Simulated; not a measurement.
## Cs4TlSbCl12: do the settings matter for the field gradients?

Cell: a computed structure from the Materials Project (it need not be an observed phase), taken as it stands.

Space group P4/mmm (No. 123); a = 7.6569, c = 10.6296 Å.

```csv
site,Wyckoff,site symmetry,x,y,z
Cs,4i,2mm.,0.5000,0.0000,0.7774
Tl,1a,4/mmm,0.0000,0.0000,0.0000
Sb,1d,4/mmm,0.5000,0.5000,0.5000
Cl7,2g,4mm,0.0000,0.0000,0.7519
Cl8,2h,4mm,0.5000,0.5000,0.2727
Cl9,4k,m.2m,0.7232,0.7232,0.5000
Cl10,4j,m.2m,0.2439,0.2439,0.0000
```

One atom of each set is listed.

Reference run. Method: Kohn–Sham DFT, PBE, plane waves and PAW, scalar-relativistic, 420 eV cutoff, Γ-centred 4×4×3 k-points, Fermi–Dirac smearing 0.02 eV.

Q: The input is changed as follows: `hamiltonian.dispersion`: not typed → d3bj. What happens to V_zz (10²¹ V/m²) and η?

A: 

| site | V_zz reference | η reference | V_zz changed | η changed |
| --- | --- | --- | --- | --- |
| Cs | -2.32 | 0.13 | -2.32 | 0.13 |
| Tl | -0.88 | 0.00 | -0.88 | 0.00 |
| Sb | -0.31 | 0.00 | -0.31 | 0.00 |
| Cl7 | 13.49 | 0.00 | 13.49 | 0.00 |
| Cl8 | 24.9 | 0.00 | 24.9 | 0.00 |
| Cl9 | 24.8 | 0.02 | 24.8 | 0.02 |
| Cl10 | 12.39 | 0.02 | 12.39 | 0.02 |

All printed values agree. The dispersion term depends on the positions alone and leaves the density as it is. SCF iterations: 8 and 8.

On the reference run: Spin–orbit coupling is left out, which by the program's warning shifts gradients at and beside heavy atoms such as Tl by some per cent, and by up to a factor of two. With these PAW files V_zz is typically within 2 to 3 % of all-electron values, but misses above 10 % occur on Sb. With a gap of 0.9 eV on this mesh, small gradients can still move by 0.1 × 10²¹ V/m² or more as the k-mesh gets denser.

Of two timed runs behind this (inputs of 18 atoms), the shorter took 76 s of wall time and the longer 84 s, on one thread of Arm Neoverse V1. Launch command: `dft run input.yaml --threads 1 --pin off --max-ram 2560MiB --backend cpu --events-out ev --progress --plain --runs-dir out`. The hosts were shared, so the times are rough. The program was a development build.
